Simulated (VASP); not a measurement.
Here is a VASP 6.6.1 calculation.

File INCAR:

```
SYSTEM = H15O8
PREC = Accurate
ENCUT = 520
EDIFF = 1E-6
ISMEAR = -1
SIGMA = 0.05
LREAL = Auto
LASPH = .TRUE.
NELM = 100
ALGO = Normal
ISIF = 2
LWAVE = .FALSE.
LCHARG = .TRUE.
GGA = PE
IVDW = 12
LELF = .TRUE.
LVHAR = .TRUE.
NBANDS = 48
```

Contents of KPOINTS:

```
regular mesh
0
G
  2 2 2
  0 0 0
```

Contents of POSCAR:

```
H15O8
1.0
    4.6779000000      0.0000000000      0.0000000000
    0.0000000000      4.6779000000      0.0000000000
    0.0000000000      0.0000000000      6.8029000000
H O
15 8
Direct
   -0.0613095620      0.2939780671      0.3871143189
    0.3948566665      0.0769789863     -0.0197562804
    0.6362684110      0.3726244682      0.6647753164
    0.6010389277     -0.0278971333      0.1140249011
    0.5473823724      0.7557878535      0.5911743521
    0.3746766712      0.4583253169      0.3715327287
    0.6807114303      0.0112016076      0.4404739155
    0.2459650698     -0.0302058616      0.6519866528
    0.6210906603      0.6275465487      0.8503726352
    0.0599628038      1.0231727912      0.3025915418
    0.1927788110      0.4609333248      0.6201325905
    0.0642809808      0.4022745249      0.8363345044
    0.9031616751     -0.1503238633      0.7024651252
    0.1275358601      0.5884691849      1.0238280733
    0.5625173689      0.3724534513      0.2107336577
   -0.1179802903      0.1256119199      0.2777197960
    0.0114795100      0.4614463755      0.5415778565
   -0.0159259497      0.5106564912     -0.0641785121
    0.0612668078     -0.0081446803      0.7347454762
    0.5054404754      0.4718142756      0.7492686942
    0.5783578101     -0.0161824750      0.9780240780
    0.5042219799     -0.0635755360      0.5221743668
    0.4235233759      0.5350477778      0.2407502683
```

Potentials or basis: VASP PAW PBE potentials, release 64 (H, O).

Command:

```console
$ cat potpaw_PBE.64/H/POTCAR potpaw_PBE.64/O/POTCAR > POTCAR
$ mpirun -np 1 vasp_std > vasp.out
```

Question: Predict the largest force.

Answer: 3.748 eV/Å.

Question: Predict the pressure.

Answer: 4.4 GPa.

Question: Estimate the dispersion energy per atom.

Answer: -0.056 eV.

Question: What does it give for the band gap on the k mesh?

Answer: None (metal or under the smearing width).

Forces in eV/Å, atoms in the order of the input:
```
H    0.042 -0.152 -0.465
H   -0.816  0.303 -1.039
H    1.261 -0.490  0.152
H    1.342 -0.820  2.395
H    0.051 -0.194 -0.274
H   -0.748  0.862 -0.202
H   -0.913 -0.788  0.179
H   -0.944  0.020 -0.110
H   -1.483 -2.459 -1.698
H    0.037 -0.671 -0.438
H   -0.156 -0.007 -0.462
H    1.224 -1.791 -1.596
H    1.706  1.091  0.061
H    0.555 -0.191  0.185
H   -0.547  1.600 -0.631
O    0.604  0.677  1.619
O    0.038  0.142  0.128
O   -1.883  2.012  2.540
O   -0.483 -0.354  0.040
O   -0.043  2.873  1.851
O   -0.778 -0.263 -1.977
O    0.624  0.954 -0.361
O    1.310 -2.356  0.104
```

Caveat: the k mesh is coarse (spacing up to 0.67 Å⁻¹), so the values aren't converged; an odd number of electrons without spin polarisation forces a metal; a magnetic or distorted state may lie lower.

The PBE+D3(BJ) single point behind this (23 atoms in its input) took 69 s of wall time on one MPI rank of Intel Xeon Platinum 8488C (Sapphire Rapids). The host was shared, so the time is rough.
